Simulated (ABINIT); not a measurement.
# IrRu (P-6m2) in ABINIT: optical spectrum with LDA

Aim: the optical spectrum of IrRu with LDA.

All numbers are computed with ABINIT 10.8.3 (patched build); they aren't measurements. Logs are shortened: lines on timing, memory, paths and dates and some standing lists are left out, and cuts for length are marked. The log counts tension as positive stress, the text compression.

## Step 1: The undisturbed crystal

The structure is hexagonal, space group P-6m2 (No. 187). The conventional cell has a = 2.725 Å, b = 2.725 Å, c = 4.331 Å, α = 90.00°, β = 90.00°, γ = 120.00°. Ir (site symmetry -6m2) has 6 Ru at 2.68 Å and 6 Ir at 2.72 Å as nearest neighbours. Ru (site symmetry -6m2) has 6 Ir at 2.68 Å and 6 Ru at 2.72 Å as nearest neighbours.

The cell comes from a database or a generator and needn't be the stable form of this composition.

## Step 2: Optical spectrum, LDA (cell relaxed at zero pressure by an earlier run)

The input, run.abi:

```
# Datasets
ndtset 3

# Pseudopotentials
pp_dirpath "./"
pseudos "Ir.upf, Ru.upf"

# Structure
acell 5.0895449662 5.0895449756 8.1095473342
rprim
     1.0000000000     0.0000000000     0.0000000000
    -0.5000000009     0.8660254032     0.0000000000
     0.0000000000     0.0000000000     1.0000000000
ntypat 2
znucl 77 44
natom 2
typat 1 2
chkprim 0
chksymtnons 0
tolsym 1.0e-6
xred
            0.0            0.0            1/2
            2/3            1/3            0.0

# Plane-wave basis
ecut 44.0
ecutsm 0.5

# k points
ngkpt 18 18 10
nshiftk 1
shiftk 0.0 0.0 0.5
istwfk *1

# Exchange and correlation
ixc 7

# Bands and occupations
occopt 3
tsmear 0.1 eV

# SCF cycle
nstep 80

# Output
iomode 3
prteig 0
prtebands 0

# Dataset 1: ground state
nband1 21
tolvrs1 1.0e-12
prtden1 1
prtwf1 0
kptopt1 1

# Dataset 2: empty bands at fixed density
iscf2 -3
getden2 1
nband2 32
nbdbuf2 4
tolwfr2 1.0e-12
nstep2 120
prtden2 0
kptopt2 1

# Dataset 3: wave functions and velocity matrix elements in the full zone
optdriver3 8
wfk_task3 "wfk_optics_fullbz"
getwfk3 2
nband3 28
kptopt3 1
prtevk3 1
inclvkb3 2
```

The input, optic.abi:

```
&FILES
 ddkfile_1 = 'runo_DS3_1_EVK.nc',
 ddkfile_2 = 'runo_DS3_2_EVK.nc',
 ddkfile_3 = 'runo_DS3_3_EVK.nc',
 wfkfile = 'runo_DS3_WFK.nc'
/
&PARAMETERS
 broadening = 0.007350,
 domega = 0.002,
 maxomega = 0.8,
 scissor = 0.000000,
 tolerance = 0.002
/
&COMPUTATIONS
 num_lin_comp = 2,
 lin_comp = 11,33,
 num_nonlin_comp = 0
/
```

Potentials or basis: PseudoDojo NC SR LDA v0.4.1 standard.

Run with:

```bash
mpirun --bind-to none -np 4 abinit run.abi > log 2>&1
optic optic.abi > optic.log 2>&1
```

run.abo:

```text
.Version 10.8.3 of ABINIT
 DATASET    1 : space group P-6 m 2 (#187); Bravais hP (primitive hexag.)
================================================================================
 Values of the parameters that define the memory need for DATASET  1.
     intxc =       0    ionmov =       0      iscf =       7    lmnmax =       8
     lnmax =       8     mgfft =      50  mpssoang =       4    mqgrid =    3001
     natom =       2  nloc_mem =       1    nspden =       1   nspinor =       1
    nsppol =       1      nsym =      12    n1xccc =    2501    ntypat =       2
    occopt =       3   xclevel =       1
       mpw =        2563          nfft =       51200          nkpt =         185
================================================================================
================================================================================
[... 13 lines left out ...]
 DATASET    3 : space group P-6 m 2 (#187); Bravais hP (primitive hexag.)
================================================================================
 Values of the parameters that define the memory need for DATASET  3.
     intxc =       0    ionmov =       0      iscf =       7    lmnmax =       8
     lnmax =       8     mgfft =      50  mpssoang =       4    mqgrid =    3001
     natom =       2  nloc_mem =       1    nspden =       1   nspinor =       1
    nsppol =       1      nsym =      12    n1xccc =    2501    ntypat =       2
    occopt =       3   xclevel =       1
       mpw =        2563          nfft =       51200          nkpt =         185
================================================================================
================================================================================

--------------------------------------------------------------------------------
------------- Echo of variables that govern the present computation ------------
--------------------------------------------------------------------------------
 -outvars: echo values of preprocessed input variables --------
            acell      5.0895449662E+00  5.0895449756E+00  8.1095473342E+00 Bohr
              amu      1.92220000E+02  1.01070000E+02
          chkprim           0
      chksymtnons           0
             ecut      4.40000000E+01 Hartree
           ecutsm      5.00000000E-01 Hartree
           getden1          0
           getden2          1
           getden3          0
           getwfk1          0
           getwfk2          0
           getwfk3          2
             iscf1          7
             iscf2         -3
             iscf3          7
              ixc           7
           jdtset        1    2    3
                       outvar_i_n : Printing only first  50 k-points.
         kptrlatt       18    0    0      0   18    0      0    0   10
          kptrlen      8.10954733E+01
            natom           2
            nband1         21
            nband2         32
            nband3         28
           nbdbuf1          0
           nbdbuf2          4
           nbdbuf3          0
           ndtset           3
            ngfft          32      32      50
             nkpt         185
            nstep1         80
            nstep2        120
            nstep3         80
             nsym          12
           ntypat           2
                       prtocc : prtvol=0, do not print more k-points.
                       prtocc : prtvol=0, do not print more k-points.
                       prtocc : prtvol=0, do not print more k-points.
           occopt           3
        optdriver1          0
        optdriver2          0
        optdriver3          8
           prtden1          1
           prtden2          0
           prtden3          1
        prtebands           0
           prteig           0
           prtevk1          0
           prtevk2          0
           prtevk3          1
            prtwf1          0
            prtwf2          1
            prtwf3          1
            rprim      1.0000000000E+00  0.0000000000E+00  0.0000000000E+00
                      -5.0000000090E-01  8.6602540320E-01  0.0000000000E+00
                       0.0000000000E+00  0.0000000000E+00  1.0000000000E+00
           shiftk      0.00000000E+00  0.00000000E+00  5.00000000E-01
          spgroup         187
[... 229 lines left out ...]
...

     iter   Etot(hartree)      deltaE(h)  residm     vres2
 Non-SCF case, kpt    1 (  0.00000  0.00000  0.05000), residuals and eigenvalues=
  5.95E-13  1.52E-13  1.79E-13  2.06E-13  7.54E-13  2.13E-13  7.04E-13  1.39E-13
  2.46E-13  3.08E-13  9.75E-14  8.34E-13  7.90E-13  7.41E-13  6.66E-13  6.93E-13
  4.51E-13  5.46E-13  9.89E-13  2.60E-13  2.21E-13  6.07E-13  9.27E-13  3.63E-13
  4.93E-13  2.25E-13  6.79E-13  2.91E-13  8.71E-13  7.33E-10  2.70E-08  1.45E-05
 -2.7521E+00 -2.0141E+00 -1.1645E+00 -1.1499E+00 -1.1499E+00 -9.1536E-01
 -8.9686E-01 -8.9686E-01  2.9348E-01  4.0339E-01  5.3448E-01  5.3448E-01
  5.5152E-01  5.8161E-01  5.8161E-01  5.9703E-01  5.9703E-01  6.7539E-01
  6.9987E-01  6.9987E-01  1.0101E+00  1.1924E+00  1.2898E+00  1.3195E+00
  1.4689E+00  1.4689E+00  1.5218E+00  1.5218E+00  1.5691E+00  1.6307E+00
  1.6307E+00  1.7676E+00
 prteigrs : prtvol=0 or 1, do not print more k-points.

--- !ResultsGS
iteration_state: {dtset: 2, }
comment   : Summary of ground state results
lattice_vectors:
- [  5.0895450,   0.0000000,   0.0000000, ]
- [ -2.5447725,   4.4076752,   0.0000000, ]
- [  0.0000000,   0.0000000,   8.1095473, ]
lattice_lengths: [   5.08954,    5.08954,    8.10955, ]
lattice_angles: [ 90.000,  90.000, 120.000, ] # degrees, (23, 13, 12)
lattice_volume:   1.8192197E+02
convergence: {deltae:  0.000E+00, res2:  0.000E+00, residm:  9.996E-13, diffor:  0.000E+00, }
etotal    :  -2.16098180E+02
entropy   :   0.00000000E+00
fermie    :   6.74172056E-01
cartesian_stress_tensor: null
pressure_GPa: null
xred      :
- [  0.0000E+00,   0.0000E+00,   5.0000E-01, Ir]
- [  6.6667E-01,   3.3333E-01,   0.0000E+00, Ru]
cartesian_forces: null
force_length_stats: {min: null, max: null, mean: null, }
...

 Integrated electronic density in atomic spheres:
 ------------------------------------------------
 Atom  Sphere_radius  Integrated_density
    1        2.00000         13.38636815
    2        2.00000         12.87460105
================================================================================

 ----iterations are completed or convergence reached----

 Mean square residual over all n,k,spin=   41.343E-14; max=  99.959E-14
 reduced coordinates (array xred) for    2 atoms
       0.000000000000      0.000000000000      0.500000000000
       0.666666666667      0.333333333333      0.000000000000

 cartesian coordinates (angstrom) at end:
    1      0.00000000000000     0.00000000000000     2.14569381854324
    2      1.34663560243896     0.77748042942487     0.00000000000000
 length scales=  5.089544966200  5.089544975600  8.109547334200 bohr
              =  2.693271208152  2.693271213126  4.291387637086 angstroms
 Eigenvalues (hartree) for nkpt= 185  k points:
 kpt#   1, nband= 32, wtk=  0.00062, kpt=  0.0000  0.0000  0.0500 (reduced coord)
  -2.75211   -2.01407   -1.16453   -1.14986   -1.14986   -0.91536   -0.89686   -0.89686
   0.29348    0.40339    0.53448    0.53448    0.55152    0.58161    0.58161    0.59703
   0.59703    0.67539    0.69987    0.69987    1.01014    1.19243    1.28983    1.31950
   1.46889    1.46889    1.52183    1.52183    1.56911    1.63074    1.63074    1.76760
      occupation numbers for kpt#   1
   2.00000    2.00000    2.00000    2.00000    2.00000    2.00000    2.00000    2.00000
   2.00000    2.00000    2.00000    2.00000    2.00000    2.00000    2.00000    2.00000
   2.00000    0.83597    0.00184    0.00184    0.00000    0.00000    0.00000    0.00000
   0.00000    0.00000    0.00000    0.00000    0.00000    0.00000    0.00000    0.00000
 prteigrs : prtvol=0 or 1, do not print more k-points.

--- !EnergyTerms
iteration_state     : {dtset: 2, }
comment             : Components of total free energy in Hartree
kinetic             :  6.47647988022615E+01
hartree             :  2.81611311977236E+01
xc                  : -3.83566049291356E+01
Ewald energy        : -1.74886884769931E+02
psp_core            :  8.68299901947661E+00
local_psp           : -1.17936015412244E+02
non_local_psp       :  1.34746906771877E+01
internal            : -2.16095885414660E+02
'-kT*entropy'       : -2.29420638641585E-03
total_energy        : -2.16098179621047E+02
...

--- !EnergyTermsDC
iteration_state     : {dtset: 2, }
comment             : '"Double-counting" decomposition of free energy'
band_energy         : -1.30239347876364E+01
Ewald energy        : -1.74886884769931E+02
psp_core            :  8.68299901947661E+00
xc_dc               : -3.68680649540621E+01
internal            : -2.16095885492152E+02
'-kT*entropy'       : -2.29420638641585E-03
total_energy_dc     : -2.16098179698539E+02
...

================================================================================
== DATASET  3 ==================================================================

--- !DatasetInfo
iteration_state: {dtset: 3, }
dimensions: {natom: 2, nkpt: 185, mband: 28, nsppol: 1, nspinor: 1, nspden: 1, mpw: 2563, }
cutoff_energies: {ecut:  44.0, pawecutdg:  -1.0, }
electrons: {nelect:   3.30000000E+01, charge:   0.00000000E+00, occopt:   3.00000000E+00, tsmear:   3.67493222E-03, }
meta: {optdriver: 8, wfk_task: 7, }
...

 mkfilename : getwfk/=0, take file _WFK from output of DATASET   2.

 Exchange-correlation functional for the present dataset will be:
  LDA: Perdew-Wang 92 LSD fit to Ceperley-Alder data - ixc=7
  J.P.Perdew and Y.Wang, PRB 45, 13244 (1992)

--------------------------------------------------------------------------------

 Computation of velocity matrix elements (DDK)

 Parameters extracted from the Abinit header:
    ecut:     44.0
    nkpt:    3240
    mband:   32
    nsppol:  1
    nspinor: 1
    useylm:  0
    inclvkb: 2
    bmin: 1, bmax: 32
    Computing diagonal and off-diagonal matrix elements
    Between band index bmin: 1, bmax: 32

== END DATASET(S) ==============================================================
================================================================================

 -outvars: echo values of variables after computation  --------
            acell      5.0895449662E+00  5.0895449756E+00  8.1095473342E+00 Bohr
           etotal1    -2.1609817970E+02
           etotal2    -2.1609817970E+02
           etotal3     0.0000000000E+00
            fcart1     9.7345975790E-27 -3.6898310912E-26 -0.0000000000E+00
                      -9.7345975790E-27  3.6898310912E-26 -0.0000000000E+00
            fcart3     0.0000000000E+00  0.0000000000E+00  0.0000000000E+00
                       0.0000000000E+00  0.0000000000E+00  0.0000000000E+00
            rprim      1.0000000000E+00  0.0000000000E+00  0.0000000000E+00
                      -5.0000000090E-01  8.6602540320E-01  0.0000000000E+00
                       0.0000000000E+00  0.0000000000E+00  1.0000000000E+00
           strten1    -6.9904662420E-07 -6.9915850680E-07  1.1905339411E-05
                       0.0000000000E+00  0.0000000000E+00  1.0049495124E-10
           strten3     0.0000000000E+00  0.0000000000E+00  0.0000000000E+00
                       0.0000000000E+00  0.0000000000E+00  0.0000000000E+00
           xangst      0.0000000000E+00  0.0000000000E+00  2.1456938185E+00
                       1.3466356024E+00  7.7748042942E-01  0.0000000000E+00
             xred      0.0000000000E+00  0.0000000000E+00  5.0000000000E-01
                       6.6666666667E-01  3.3333333333E-01  0.0000000000E+00
 Calculation completed.
```

It took 4.2 min on 4 MPI ranks of Arm Neoverse V2, shared host; peak memory 6.7 GiB.

Results:

| Quantity | Value |
| --- | --- |
| Free energy | -5880.3310 eV |
| Pressure | -0.1 GPa |

Stress tensor (GPa, compression positive):
```
 0.02  0.00  0.00
 0.00  0.02  0.00
 0.00  0.00 -0.35
```

Dielectric function (mean over the directions given):
| energy (eV) | real part | imaginary part |
| --- | --- | --- |
| 0.33 | 81.41 | 65.21 |
| 0.98 | 26.30 | 43.87 |
| 1.63 | 20.05 | 37.19 |
| 2.29 | 7.03 | 39.51 |
| 2.94 | -3.08 | 30.55 |
| 3.70 | -8.28 | 21.31 |
| 4.35 | -8.53 | 14.19 |
| 5.01 | -7.26 | 9.65 |
| 5.66 | -5.70 | 6.47 |
| 6.31 | -4.28 | 4.78 |
| 7.08 | -2.77 | 3.54 |
| 7.73 | -1.29 | 2.92 |
| 8.38 | -0.80 | 2.90 |
| 9.03 | -0.27 | 2.73 |
| 9.69 | 0.30 | 2.46 |
| 10.45 | 0.63 | 2.56 |
| 11.10 | 0.60 | 2.68 |
| 11.76 | 0.73 | 2.79 |
| 12.41 | 0.73 | 2.55 |
| 13.06 | 0.79 | 2.44 |
| 13.82 | 0.95 | 2.45 |
| 14.48 | 0.96 | 2.21 |
| 15.13 | 1.41 | 2.16 |
| 15.78 | 1.65 | 2.28 |
| 16.44 | 1.98 | 2.71 |
| 17.20 | 2.21 | 3.52 |
| 17.85 | 1.81 | 4.60 |
| 18.50 | 0.24 | 4.72 |
| 19.16 | -0.08 | 4.40 |
| 19.92 | -0.99 | 3.94 |

Caveat: the intraband (Drude) term is left out; spectra need much finer meshes, so this one isn't converged; independent-particle spectra lack excitons. The run has no spin-orbit coupling, so splittings on Ir are missing.
